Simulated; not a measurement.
# Cr (P6_3/mmc): notebook, part 2 of 2

## Step 3: Relaxation of cell and atoms, r2SCAN, collinear spin, ferromagnetic start

Input file input.yaml:

```yaml
crystal:
  lattice:
    - [2.714, 0.0, 0.0]
    - [-1.357, 2.3503929459, 0.0]
    - [0.0, 0.0, 4.41]
  atoms:
    - { symbol: Cr, position: [0.6666666667, 0.3333333333, 0.75], spin: 3.0 }
    - { symbol: Cr, position: [0.3333333333, 0.6666666667, 0.25], spin: 3.0 }
hamiltonian:
  xc: r2scan
  pseudopotentials: { kind: paw }
magnetization:
  spin_polarized: true
kpoints:
  mp_grid: { grid: [8, 8, 5] }
scf:
  occupations: { method: fermi_dirac, width: 0.05 }
output:
  forces: true
  stress: true
  eigenvalues: true
relax:
  f_tol: 0.01
  max_steps: 40
  cell: { stress_tol: 0.05 }
```

Potentials or basis: built-in PAW.

Command:

```sh
$ dft run input.yaml --threads 2 --pin off --max-ram 5632MiB --backend cpu --events-out ev --progress --plain --runs-dir out
```

What it wrote:

```text
Warning: RAYON_NUM_THREADS=2 ignored (pool sized by the plan → 2); use --threads N
Engine: dft, aarch64-unknown-linux-gnu
Pseudopotentials: kind: paw
Pseudopotential: Cr, paw, valence charge 14, recommended cutoff 500 eV (meta_gga), Cr.paw
Functional definition: r2SCAN
  parameter k0 = 0.174
  parameter k1 = 0.065
  parameter a1 = 4.9479
  exchange = r2scan_x(k0 = k0, k1 = k1, a1 = a1)
  correlation = r2scan_c
Crystal: 2 atoms, lattice volume = 28.131 Å³
[... 295 lines left out ...]
  atom   2  Cr     0.00000000     0.00000000     0.00000000
  max |Σ_I F_I| component: 3.47e-18 eV/Å
--- Stress (GPa, compression-positive) ---
       -0.000346       0.000000       0.000000
        0.000000      -0.000346       0.000000
        0.000000       0.000000      -0.000758
  P = ⅓ Tr σ = -0.0005 GPa (-0.005 kbar)
--- Band table (eV; the first three rows and the last of 60) ---
  k-point 0 ↑: bands = ["-55.4767", "-55.3513", "-25.9293", "-25.2098", "-24.9756", "-24.9756", "-24.9121", "-24.9121", "10.7722", "14.4910", "17.4479", "18.3027", "18.6283", "18.6283", "18.9619", "18.9619", "20.3445", "20.3445", "21.4616", "21.4616", "27.4306"]
  k-point 1 ↑: bands = ["-55.4648", "-55.3634", "-25.8625", "-25.2805", "-24.9696", "-24.9696", "-24.9182", "-24.9182", "11.1398", "14.2955", "17.3355", "17.7004", "18.6112", "18.6112", "18.8892", "18.8892", "20.5068", "20.5068", "21.4047", "21.4047", "28.7378"]
  k-point 2 ↑: bands = ["-55.4337", "-55.3949", "-25.6856", "-25.4634", "-24.9537", "-24.9537", "-24.9341", "-24.9341", "12.1496", "13.4439", "17.0670", "17.0994", "18.6281", "18.6281", "18.7382", "18.7382", "20.8651", "20.8651", "21.2056", "21.2056", "31.6661"]
  k-point 29 ↓: bands = ["-55.2056", "-55.2005", "-25.8049", "-25.7810", "-25.5409", "-25.4993", "-25.3135", "-25.2894", "15.8488", "16.1804", "16.7907", "17.1897", "17.4939", "18.0019", "19.4254", "19.8155", "21.1535", "21.3754", "26.3877", "26.8010", "29.7582"]
--- Relaxed structure (10 steps of the walk, 9 accepted, 2 SCFs on fresh bases) ---
  F+E_penalty+E_count = -6763.96691126 eV   max|allowed force component| = 1.735e-18 eV/Å   (the final SCF, on the basis selected at the relaxed cell)
  cell:  # Å, volume = 23.3370 Å³
    - [2.4577397353429045, 0.0, 0.0]
    - [-1.2288698676714522, 2.128465046697398, 0.0]
    - [0.0, 0.0, 4.461099627751688]
  atoms:
    - { symbol: Cr, position: [0.6666666666666667, 0.33333333333333337, 0.7500000000000001] }
    - { symbol: Cr, position: [0.33333333333333337, 0.6666666666666667, 0.25] }
```

It took 41 s on 2 threads of Arm Neoverse V2, shared host; peak memory 0.38 GiB.

What came out:

| Property | Result |
| --- | --- |
| Free energy | -6763.9669 eV |
| Relaxed volume | 11.67 Å³/atom |
| Relaxed cell | a = 2.458 Å, b = 2.458 Å, c = 4.461 Å, α = 90.00°, β = 90.00°, γ = 120.00° |
| Space group after relaxing (to 0.05 Å) | P6_3/mmc (No. 194) |
| Energy gained by relaxing | 173.5 meV/atom |
| Ionic steps | 11 |
| Pressure after relaxing | 0.0 GPa |
| Band gap on the k mesh | none (metal or under the smearing width) |
| Net moment | 0.00 μB per cell |
| Absolute moment | 0.00 μB per cell |

The path:
```
step  energy change (eV)  largest force (eV/Å)  volume (Å³)
   1              0.0000                0.0000        28.13
   2             -0.1983                0.0000        25.32
   3             -0.2426                0.0000        23.83
   4             -0.2482                0.0000        22.84
   5             -0.2665                0.0000        21.92
   6             -0.3479                0.0000        23.42
   7             -0.3482                0.0000        23.33
   8             -0.3482                0.0000        23.34
   9             -0.3470                0.0000        23.34
  10             -0.3470                0.0000        23.34
  11             -0.3470                0.0000        23.34
```

Final structure:
```yaml
crystal:
  lattice:
    - [2.45774, 0.00000, 0.00000]
    - [-1.22887, 2.12847, 0.00000]
    - [0.00000, 0.00000, 4.46110]
  atoms:
    - { symbol: Cr, position: [0.66667, 0.33333, 0.75000] }
    - { symbol: Cr, position: [0.33333, 0.66667, 0.25000] }
```

Caveat: the magnetic or orbital state may not be the lowest; the volume moved by over 15 %; the starting moments collapsed, and a magnetic state may lie lower; the plane-wave basis is chosen anew once the cell has moved, so the energies of steps on either side of that aren't comparable; the PAW data sets come from PBE, with cores solved anew for the run's functional, which leaves a small shift of forces and pressure; the starting moments weren't kept.
